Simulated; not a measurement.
**Electric field gradients in AlGaAs₂**

Computed with an electronic-structure code, DFT LDA, scalar-relativistic, plane waves, PAW. Settings: 420 eV plane-wave cutoff, Γ-centred 12×12×12 mesh, fixed occupations. No spin polarisation.

The cell, relaxed at this level:
```
CELL_PARAMETERS angstrom
1.98616 1.14671 6.48533
-1.98616 1.14671 6.48533
0.00000 -2.29342 6.48533
ATOMIC_POSITIONS crystal
Al 0.99974 0.99974 0.99974
Ga 0.50017 0.50017 0.50017
As 0.12509 0.12509 0.12509
As 0.62501 0.62501 0.62501
```

Problem. Give V_zz (10²¹ V/m²) and the asymmetry η at each distinct site.

Solution.
| atom | V_zz | η |
| --- | --- | --- |
| Al (atom 1) | 0.032 | 0.00 |
| Ga (atom 2) | 0.091 | 0.00 |
| As (atom 3) | -4.86 | 0.00 |
| As (atom 4) | 4.94 | 0.00 |

Whether AlGaAs2 exists in this form wasn't checked.

Cost: 1 run of about 1 core-minutes, on Intel Xeon 6975P-C (Granite Rapids) (shared hosts).